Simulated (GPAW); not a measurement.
# Ge (Fd-3m) in GPAW: settings compared

One crystal, Ge, is run at these levels: LDA, PBEsol; tasks: relaxation of cell and atoms.

Program: GPAW 26.7.0. These are calculated values, not measurements. Logs are shortened: lines on timing, memory, paths and dates and some standing lists are left out, and cuts for length are marked. The log counts tension as positive stress, the text compression.

## Step 1: The structure

It takes space group Fd-3m (No. 227, cubic). Conventional cell: a = 5.658 Å, b = 5.658 Å, c = 5.658 Å, α = 90.00°, β = 90.00°, γ = 90.00°. Around Ge (site symmetry -43m) lie 4 Ge at 2.45 Å.

## Step 2: Relaxation of cell and atoms, LDA

run.py

```python
from ase import Atoms
from ase.filters import FrechetCellFilter
from ase.io import write
from ase.optimize import FIRE
from gpaw import GPAW, PW

atoms = Atoms(['Ge', 'Ge'],
              cell=[[0.0, 2.82891, 2.82891],
                    [2.82891, 0.0, 2.82891],
                    [2.82891, 2.82891, 0.0]],
              scaled_positions=[[0.75, 0.75, 0.75],
                                [0.5, 0.5, 0.5]],
              pbc=True)

calc = GPAW(mode=PW(600),
            xc='LDA',
            kpts={'size': (8, 8, 8), 'gamma': True},
            occupations={'name': 'fermi-dirac', 'width': 0.05},
            nbands=11,
            convergence={'density': 1e-05, 'forces': 0.0001},
            maxiter=150,
            txt='gpaw.txt')
atoms.calc = calc
opt = FIRE(FrechetCellFilter(atoms), trajectory='relax.traj', logfile='-')
done = opt.run(fmax=0.01, steps=100)
calc.write('gs.gpw')
write('result.traj', atoms)
print('Converged:', done)
print('Cell:', atoms.cell.cellpar().round(4))
print('Volume:', round(atoms.get_volume(), 4))
print(atoms.get_scaled_positions().round(5))
```

Potentials or basis: the program's PAW data sets (release 1.2.1) made for this functional, pw.

Run with:

```console
$ OMP_NUM_THREADS=1 python run.py
```

gpaw.txt:

```text
__  _  _
 | _ |_)|_||  |
 |__||  | ||/\| - 26.7.0

Input parameters:
  mode=PW(ecut=600.0),
  convergence={'density': 1e-05, 'forces': 0.0001},
  kpts=MonkhorstPack(size=(8, 8, 8), gamma=True),
  maxiter=150,
  nbands=11,
  occupations=Occupations(name='fermi-dirac', width=0.05),
  xc=XC(name='LDA')

Diagonalizing LCAO Hamiltonian
Converting LCAO to pw mode

           Ge

       Ge

Atoms  # Å, Bohr magnetons
|   | symbol |        x |        y |        z |    initial magnetic moments |
|---|--------|----------|----------|----------|-----------------------------|
| 0 |     Ge | 4.243365 | 4.243365 | 4.243365 | ( 0.0000,  0.0000,  0.0000) |
| 1 |     Ge | 2.828910 | 2.828910 | 2.828910 | ( 0.0000,  0.0000,  0.0000) |

Unit cell  # Å
| periodic |        x |        y |        z |  lengths |    angles |
|----------|----------|----------|----------|----------|-----------|
|      yes | 0.000000 | 2.828910 | 2.828910 | 4.000683 | 60.000000 |
|      yes | 2.828910 | 0.000000 | 2.828910 | 4.000683 | 60.000000 |
|      yes | 2.828910 | 2.828910 | 0.000000 | 4.000683 | 60.000000 |

Number of symmetries: 24
Symmetry operations  # r_c * U_cc + t_c -> r_c
|    | kind |            matrix            |
|----|------|------------------------------|
|  0 |  E   |  1, 0, 0,  0, 1, 0,  0, 0, 1 |
|  1 |  σ   |  1, 0, 0,  0, 0, 1,  0, 1, 0 |
|  2 |  σ   |  1, 0,-1,  0, 1,-1,  0, 0,-1 |
|  3 |  C3  |  1, 0,-1,  0, 0,-1,  0, 1,-1 |
|  4 |  C3  |  1,-1, 0,  0,-1, 1,  0,-1, 0 |
|  5 |  σ   |  1,-1, 0,  0,-1, 0,  0,-1, 1 |
|  6 |  σ   |  0, 1, 0,  1, 0, 0,  0, 0, 1 |
|  7 |  C3  |  0, 1, 0,  0, 0, 1,  1, 0, 0 |
|  8 |  C2  |  0, 1,-1,  1, 0,-1,  0, 0,-1 |
[... 389 lines left out ...]
Stress tensor  # eV/Ang^3
|         x |         y |         z |
|-----------|-----------|-----------|
|  0.005190 | -0.000000 | -0.000000 |
| -0.000000 |  0.005190 |  0.000000 |
| -0.000000 |  0.000000 |  0.005190 |

Forces  # eV/Ang
|        x |        y |       z |
|----------|----------|---------|
| -0.00000 | -0.00000 | 0.00000 |  # Ge   0
|  0.00000 | -0.00000 | 0.00000 |  # Ge   1

Interpolating wave functions to new cell

           Ge

       Ge

Atoms  # Å, Bohr magnetons
|   | symbol |        x |        y |        z |    initial magnetic moments |
|---|--------|----------|----------|----------|-----------------------------|
| 0 |     Ge | 4.235071 | 4.235071 | 4.235071 | ( 0.0000,  0.0000,  0.0000) |
| 1 |     Ge | 2.823381 | 2.823381 | 2.823381 | ( 0.0000,  0.0000,  0.0000) |

Unit cell  # Å
| periodic |         x |         y |         z |  lengths |    angles |
|----------|-----------|-----------|-----------|----------|-----------|
|      yes | -0.000000 |  2.823381 |  2.823381 | 3.992863 | 60.000000 |
|      yes |  2.823381 | -0.000000 |  2.823381 | 3.992863 | 60.000000 |
|      yes |  2.823381 |  2.823381 | -0.000000 | 3.992863 | 60.000000 |

Number of symmetries: 24
Symmetry operations  # r_c * U_cc + t_c -> r_c
|    | kind |            matrix            |
|----|------|------------------------------|
|  0 |  E   |  1, 0, 0,  0, 1, 0,  0, 0, 1 |
|  1 |  σ   |  1, 0, 0,  0, 0, 1,  0, 1, 0 |
|  2 |  σ   |  1, 0,-1,  0, 1,-1,  0, 0,-1 |
|  3 |  C3  |  1, 0,-1,  0, 0,-1,  0, 1,-1 |
|  4 |  C3  |  1,-1, 0,  0,-1, 1,  0,-1, 0 |
|  5 |  σ   |  1,-1, 0,  0,-1, 0,  0,-1, 1 |
|  6 |  σ   |  0, 1, 0,  1, 0, 0,  0, 0, 1 |
|  7 |  C3  |  0, 1, 0,  0, 0, 1,  1, 0, 0 |
|  8 |  C2  |  0, 1,-1,  1, 0,-1,  0, 0,-1 |
[... 169 lines left out ...]
No gap
No difference between direct/indirect transitions

Stress tensor  # eV/Ang^3
|         x |         y |        z |
|-----------|-----------|----------|
|  0.003579 | -0.000000 | 0.000000 |
| -0.000000 |  0.003579 | 0.000000 |
|  0.000000 |  0.000000 | 0.003579 |

Forces  # eV/Ang
|        x |       y |       z |
|----------|---------|---------|
|  0.00000 | 0.00000 | 0.00000 |  # Ge   0
| -0.00000 | 0.00000 | 0.00000 |  # Ge   1

Interpolating wave functions to new cell

           Ge

       Ge

Atoms  # Å, Bohr magnetons
|   | symbol |        x |        y |        z |    initial magnetic moments |
|---|--------|----------|----------|----------|-----------------------------|
| 0 |     Ge | 4.227987 | 4.227987 | 4.227987 | ( 0.0000,  0.0000,  0.0000) |
| 1 |     Ge | 2.818658 | 2.818658 | 2.818658 | ( 0.0000,  0.0000,  0.0000) |

Unit cell  # Å
| periodic |        x |         y |         z |  lengths |    angles |
|----------|----------|-----------|-----------|----------|-----------|
|      yes | 0.000000 |  2.818658 |  2.818658 | 3.986185 | 60.000000 |
|      yes | 2.818658 | -0.000000 |  2.818658 | 3.986185 | 60.000000 |
|      yes | 2.818658 |  2.818658 | -0.000000 | 3.986185 | 60.000000 |

Number of symmetries: 24
Symmetry operations  # r_c * U_cc + t_c -> r_c
|    | kind |            matrix            |
|----|------|------------------------------|
|  0 |  E   |  1, 0, 0,  0, 1, 0,  0, 0, 1 |
|  1 |  σ   |  1, 0, 0,  0, 0, 1,  0, 1, 0 |
|  2 |  σ   |  1, 0,-1,  0, 1,-1,  0, 0,-1 |
|  3 |  C3  |  1, 0,-1,  0, 0,-1,  0, 1,-1 |
|  4 |  C3  |  1,-1, 0,  0,-1, 1,  0,-1, 0 |
|  5 |  σ   |  1,-1, 0,  0,-1, 0,  0,-1, 1 |
|  6 |  σ   |  0, 1, 0,  1, 0, 0,  0, 0, 1 |
|  7 |  C3  |  0, 1, 0,  0, 0, 1,  1, 0, 0 |
|  8 |  C2  |  0, 1,-1,  1, 0,-1,  0, 0,-1 |
[... 623 lines left out ...]
Atoms  # Å, Bohr magnetons
|   | symbol |        x |        y |        z |    initial magnetic moments |
|---|--------|----------|----------|----------|-----------------------------|
| 0 |     Ge | 4.220568 | 4.220568 | 4.220568 | ( 0.0000,  0.0000,  0.0000) |
| 1 |     Ge | 2.813712 | 2.813712 | 2.813712 | ( 0.0000,  0.0000,  0.0000) |

Unit cell  # Å
| periodic |         x |        y |        z |  lengths |    angles |
|----------|-----------|----------|----------|----------|-----------|
|      yes | -0.000000 | 2.813712 | 2.813712 | 3.979189 | 60.000000 |
|      yes |  2.813712 | 0.000000 | 2.813712 | 3.979189 | 60.000000 |
|      yes |  2.813712 | 2.813712 | 0.000000 | 3.979189 | 60.000000 |

Number of symmetries: 24
Symmetry operations  # r_c * U_cc + t_c -> r_c
|    | kind |            matrix            |
|----|------|------------------------------|
|  0 |  E   |  1, 0, 0,  0, 1, 0,  0, 0, 1 |
|  1 |  σ   |  1, 0, 0,  0, 0, 1,  0, 1, 0 |
|  2 |  σ   |  1, 0,-1,  0, 1,-1,  0, 0,-1 |
|  3 |  C3  |  1, 0,-1,  0, 0,-1,  0, 1,-1 |
|  4 |  C3  |  1,-1, 0,  0,-1, 1,  0,-1, 0 |
|  5 |  σ   |  1,-1, 0,  0,-1, 0,  0,-1, 1 |
|  6 |  σ   |  0, 1, 0,  1, 0, 0,  0, 0, 1 |
|  7 |  C3  |  0, 1, 0,  0, 0, 1,  1, 0, 0 |
|  8 |  C2  |  0, 1,-1,  1, 0,-1,  0, 0,-1 |
[... 170 lines left out ...]
Stress tensor  # eV/Ang^3
|         x |         y |         z |
|-----------|-----------|-----------|
| -0.000848 |  0.000000 |  0.000000 |
|  0.000000 | -0.000848 |  0.000000 |
|  0.000000 |  0.000000 | -0.000848 |

Forces  # eV/Ang
|        x |        y |       z |
|----------|----------|---------|
|  0.00000 | -0.00000 | 0.00000 |  # Ge   0
| -0.00000 |  0.00000 | 0.00000 |  # Ge   1

Interpolating wave functions to new cell

           Ge
[... 848 lines left out ...]
Stress tensor  # eV/Ang^3
|         x |         y |         z |
|-----------|-----------|-----------|
| -0.000307 | -0.000000 | -0.000000 |
| -0.000000 | -0.000307 | -0.000000 |
| -0.000000 | -0.000000 | -0.000307 |

Forces  # eV/Ang
|       x |       y |        z |
|---------|---------|----------|
| 0.00000 | 0.00000 | -0.00000 |  # Ge   0
| 0.00000 | 0.00000 |  0.00000 |  # Ge   1

# Writing to gs.gpw (mode='')
```

stdout:

```text
Step          Energy          fmax
FIRE:    0      -10.378802        0.137018
FIRE:    1      -10.379302        0.117255
FIRE:    2      -10.380034        0.080547
FIRE:    3      -10.380559        0.032160
FIRE:    4      -10.380573        0.021192
FIRE:    5      -10.380576        0.020416
FIRE:    6      -10.380590        0.018889
FIRE:    7      -10.380598        0.016693
FIRE:    8      -10.380607        0.013878
FIRE:    9      -10.380618        0.010548
FIRE:   10      -10.380636        0.006843
Converged: True
Cell: [ 3.9808  3.9808  3.9808 60.     60.     60.    ]
Volume: 44.6074
[[0.75 0.75 0.75]
 [0.5  0.5  0.5 ]]
```

Wall time 72 s (1 thread of Arm Neoverse V1, shared host); peak memory 0.22 GiB.

What came out:

```yaml
Free_energy: -10.3806 eV
Relaxed_volume: 22.30 Å³/atom
Relaxed_cell: a = 3.981 Å, b = 3.981 Å, c = 3.981 Å, α = 60.00°, β = 60.00°, γ = 60.00°
Space_group_after_relaxing_to_0.05_Å: Fd-3m (No. 227)
Energy_gained_by_relaxing: 0.9 meV/atom
Ionic_steps: 11
Pressure_after_relaxing: 0.0 GPa
Band_gap_on_the_k_mesh: none (metal or under the smearing width)
```

The path:
```
step  energy change (eV)  largest force (eV/Å)  pressure (GPa)  volume (Å³)
   1              0.0000                0.0000           -0.97        45.28
   2             -0.0005                0.0000           -0.83        45.19
   3             -0.0012                0.0000           -0.57        45.01
   4             -0.0018                0.0000           -0.23        44.79
   5             -0.0018                0.0000            0.15        44.54
   6             -0.0018                0.0000            0.15        44.55
   7             -0.0018                0.0000            0.14        44.55
   8             -0.0018                0.0000            0.12        44.56
   9             -0.0018                0.0000            0.10        44.58
  10             -0.0018                0.0000            0.08        44.59
  11             -0.0018                0.0000            0.05        44.61
```

Final structure:
```
CELL_PARAMETERS angstrom
0.00000 2.81487 2.81487
2.81487 0.00000 2.81487
2.81487 2.81487 0.00000
ATOMIC_POSITIONS crystal
Ge 0.75000 0.75000 0.75000
Ge 0.50000 0.50000 0.50000
```

Caveat: the real-space grid changes only in steps as the cell moves; this crystal is a semiconductor, whose small gap the functional closes, so the metal is an error of the method.

## Step 3: Relaxation of cell and atoms, PBEsol

run.py: that of step 2 with these lines changed.

```diff
@@ -3,4 +3,6 @@
 from ase.io import write
-from ase.optimize import FIRE
-from gpaw import GPAW, PW
+from ase.optimize import BFGS
+from gpaw import GPAW, PW, setup_paths
+
+setup_paths.insert(0, '.')
 
@@ -15,3 +17,3 @@
 calc = GPAW(mode=PW(600),
-            xc='LDA',
+            xc='PBEsol',
             kpts={'size': (8, 8, 8), 'gamma': True},
@@ -23,4 +25,4 @@
 atoms.calc = calc
-opt = FIRE(FrechetCellFilter(atoms), trajectory='relax.traj', logfile='-')
-done = opt.run(fmax=0.01, steps=100)
+opt = BFGS(FrechetCellFilter(atoms), trajectory='relax.traj', logfile='-')
+done = opt.run(fmax=0.02, steps=100)
 calc.write('gs.gpw')
```

Potentials or basis: PAW data sets generated in the run's folder for this functional, pw.

Run with:

```console
$ gpaw-setup -f PBEsol Ge
$ OMP_NUM_THREADS=1 python run.py
```

Wall time 30 s (1 thread of Arm Neoverse V1, shared host); peak memory 0.17 GiB.

It converged, with:

* Free energy: -9.8427 eV
* Relaxed volume: 22.95 Å³/atom
* Relaxed cell: a = 4.019 Å, b = 4.019 Å, c = 4.019 Å, α = 60.00°, β = 60.00°, γ = 60.00°
* Space group after relaxing (to 0.05 Å): Fd-3m (No. 227)
* Energy gained by relaxing: 1.0 meV/atom
* Ionic steps: 3
* Pressure after relaxing: 0.0 GPa
* Band gap on the k mesh: none (metal or under the smearing width)

The path:
```tsv
step	energy change (eV)	largest force (eV/Å)	pressure (GPa)	volume (Å³)
1	0.0000	0.0000	0.95	45.28
2	-0.0007	0.0000	0.75	45.41
3	-0.0019	0.0000	0.01	45.91
```

Final structure:
```
Ge
1.0
     0.00000    2.84197    2.84197
     2.84197    0.00000    2.84197
     2.84197    2.84197    0.00000
Ge
2
Direct
  0.75000 0.75000 0.75000
  0.50000 0.50000 0.50000
```

Levels at points of the mesh, in eV from the Fermi level:
```tsv
k point	band 2	band 3	band 4	band 5	band 6	band 7
(0.00, 0.00, 0.00)	-0.09	0.00	0.00	0.00	2.53	2.53
(0.50, 0.50, 0.00)	-8.85	-3.04	-3.04	0.67	0.67	9.39
(0.50, 0.50, 0.50)	-7.56	-1.39	-1.39	0.09	3.70	3.70
```

Caveat: the real-space grid changes only in steps as the cell moves; this crystal is a semiconductor, whose small gap the functional closes, so the metal is an error of the method.

## Step 4: How close it comes

Step 2. The cell as given is a measured one (22.64 Å³/atom); LDA puts the equilibrium volume -1.5 % from it, thermal expansion not counted.

Step 3. The cell as given is a measured one (22.64 Å³/atom); PBEsol puts the equilibrium volume +1.4 % from it, thermal expansion not counted.
